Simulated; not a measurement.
**In2Se3: further runs on the relaxed cell**

The task here is to estimate one member of a computed series from the others.

Method: DFT PBE, scalar-relativistic, plane waves, PAW.

## The structure to begin with

The structure is hexagonal, space group P6_1 (No. 169). The conventional cell has a = 7.349 Å, b = 7.349 Å, c = 19.945 Å, α = 90.00°, β = 90.00°, γ = 120.00°. Around In (site symmetry 1) lie 4 Se at 2.60 to 2.67 Å. In (site symmetry 1) has 5 Se at 2.65 to 2.94 Å in its first shell of neighbours. Se (site symmetry 1) has 3 In at 2.65 to 2.70 Å in its first shell of neighbours. Se (site symmetry 1) has 3 In at 2.60 to 2.94 Å in its first shell of neighbours. Se (site symmetry 1) has 3 In at 2.62 to 2.88 Å in its first shell of neighbours.

As a file:

```cif
data_structure
_symmetry_space_group_name_H-M 'P 1'
_symmetry_Int_Tables_number 1
_cell_length_a 7.3487
_cell_length_b 7.3487
_cell_length_c 19.9450
_cell_angle_alpha 90.000
_cell_angle_beta 90.000
_cell_angle_gamma 120.000
_cell_volume 932.79
loop_
_atom_site_label
_atom_site_type_symbol
_atom_site_fract_x
_atom_site_fract_y
_atom_site_fract_z
_atom_site_occupancy
In1 In 0.33885 0.98928 0.00117 1
In2 In 0.01072 0.34958 0.33450 1
In3 In 0.99829 0.69706 0.47175 1
In4 In 0.00171 0.30294 0.97175 1
In5 In 0.98928 0.65042 0.83450 1
In6 In 0.34958 0.33885 0.16784 1
In7 In 0.65042 0.66115 0.66784 1
In8 In 0.66115 0.01072 0.50117 1
In9 In 0.30122 0.99829 0.63841 1
In10 In 0.30294 0.30122 0.80508 1
In11 In 0.69878 0.00171 0.13841 1
In12 In 0.69706 0.69878 0.30508 1
Se1 Se 0.68047 0.02408 0.63492 1
Se2 Se 0.62986 0.67000 0.45101 1
Se3 Se 0.93433 0.27036 0.82907 1
Se4 Se 0.95985 0.62986 0.61767 1
Se5 Se 0.34361 0.31953 0.30159 1
Se6 Se 0.06567 0.72964 0.32907 1
Se7 Se 0.97592 0.65639 0.96825 1
Se8 Se 0.67000 0.04015 0.28434 1
Se9 Se 0.31953 0.97592 0.13492 1
Se10 Se 0.27036 0.33603 0.66241 1
Se11 Se 0.66397 0.93433 0.99574 1
Se12 Se 0.33603 0.06567 0.49574 1
Se13 Se 0.65639 0.68047 0.80159 1
Se14 Se 0.33000 0.95985 0.78434 1
Se15 Se 0.72964 0.66397 0.16241 1
Se16 Se 0.37014 0.33000 0.95101 1
Se17 Se 0.04015 0.37014 0.11767 1
Se18 Se 0.02408 0.34361 0.46825 1
```

It goes back to an entry of the Materials Project, which need not be the stable form.

This cell was relaxed beforehand with the same method: volume 31.09 Å³/atom, gap on the mesh 1.07 eV.

Set-up of the first run:

input.yaml

```yaml
crystal:
  lattice:
    - [7.3486930915, 0.0, 0.0]
    - [-3.6743465457, 6.3641549018, 0.0]
    - [0.0, 0.0, 19.9449881834]
  atoms:
    - { symbol: In, position: [0.3388525542, 0.9892754765, 0.001169535] }
    - { symbol: In, position: [0.0107245235, 0.3495770777, 0.3345028683] }
    - { symbol: In, position: [-0.0017141687, 0.6970635196, 0.4717454854] }
    - { symbol: In, position: [1.0017141687, 0.3029364804, 0.9717454854] }
    - { symbol: In, position: [0.9892754765, 0.6504229223, 0.8345028683] }
    - { symbol: In, position: [0.3495770777, 0.3388525542, 0.1678362016] }
    - { symbol: In, position: [0.6504229223, 0.6611474458, 0.6678362016] }
    - { symbol: In, position: [0.6611474458, 0.0107245235, 0.501169535] }
    - { symbol: In, position: [0.3012223116, -0.0017141687, 0.6384121521] }
    - { symbol: In, position: [0.3029364804, 0.3012223116, 0.8050788187] }
    - { symbol: In, position: [0.6987776884, 1.0017141687, 0.1384121521] }
    - { symbol: In, position: [0.6970635196, 0.6987776884, 0.3050788187] }
    - { symbol: Se, position: [0.6804711333, 0.024082103, 0.6349207346] }
    - { symbol: Se, position: [0.629859252, 0.670004307, 0.4510082037] }
    - { symbol: Se, position: [0.9343331724, 0.2703647291, 0.8290720314] }
    - { symbol: Se, position: [0.959854945, 0.629859252, 0.6176748704] }
    - { symbol: Se, position: [0.3436109697, 0.3195288667, 0.3015874013] }
    - { symbol: Se, position: [0.0656668276, 0.7296352709, 0.3290720314] }
    - { symbol: Se, position: [0.975917897, 0.6563890303, 0.9682540679] }
    - { symbol: Se, position: [0.670004307, 0.040145055, 0.284341537] }
    - { symbol: Se, position: [0.3195288667, 0.975917897, 0.1349207346] }
    - { symbol: Se, position: [0.2703647291, 0.3360315567, 0.6624053647] }
    - { symbol: Se, position: [0.6639684433, 0.9343331724, 0.995738698] }
    - { symbol: Se, position: [0.3360315567, 0.0656668276, 0.495738698] }
    - { symbol: Se, position: [0.6563890303, 0.6804711333, 0.8015874013] }
    - { symbol: Se, position: [0.329995693, 0.959854945, 0.784341537] }
    - { symbol: Se, position: [0.7296352709, 0.6639684433, 0.1624053647] }
    - { symbol: Se, position: [0.370140748, 0.329995693, 0.9510082037] }
    - { symbol: Se, position: [0.040145055, 0.370140748, 0.1176748704] }
    - { symbol: Se, position: [0.024082103, 0.3436109697, 0.4682540679] }
basis:
  ecutwfc: 420
kpoints:
  mp_grid: { grid: [6, 6, 2] }
hamiltonian:
  xc: pbesol
scf:
  occupations: { method: gaussian, width: 0.02 }
output:
  forces: true
  stress: true
  eigenvalues: true
relax:
  adjacent_minimum: "off"
  f_tol: 0.005
  max_steps: 50
  cell: { stress_tol: 0.05 }
```

On the command line:

```
$ dft run input.yaml --threads 8 --pin off --max-ram 22528MiB --backend cpu --events-out ev --progress --plain --runs-dir out
```

Steps of the session up to this table: Relaxing with PBEsol; The cell under PBE+D3(BJ); The cell under LDA; The cell under r2SCAN.

One of the session's tables, all rows but one given; the rest of the session is left out.

It belongs to the step «One structure, several functionals». 

| functional | a (Å) | b (Å) | c (Å) | volume (Å³/atom) | gap on the mesh (eV) |
| --- | --- | --- | --- | --- | --- |
| PBE | 7.349 | 7.349 | 19.945 | 31.09 | 1.07 |
| PBEsol | 7.150 | 7.150 | 19.409 | 28.64 | 0.99 |
| PBE+D3(BJ) | ? | ? | ? | ? | ? |
| LDA | 7.042 | 7.042 | 19.097 | 27.34 | 0.87 |
| r2SCAN | 7.267 | 7.267 | 19.613 | 29.90 | 1.56 |

Q: Estimate the row for PBE+D3(BJ) from the others.

As computed: a (Å): 7.165; b (Å): 7.165; c (Å): 19.304; volume (Å³/atom): 28.61; gap on the mesh (eV): 0.99. In the column «a (Å)» it lies between PBEsol (7.150) and r2SCAN (7.267).

Wall time of the runs with 30 atoms in the input, where recorded: PBE cell relaxation, 18 min; LDA cell relaxation, 18 min; PBEsol cell relaxation, 20 min; PBE+D3(BJ) cell relaxation, 22 min; r2SCAN cell relaxation, 26 min. They ran on 8 threads of Intel Xeon at 2.5 GHz (Skylake/Cascade Lake). Each time covers all that its run computed. The hosts were shared, and the program was a development build.
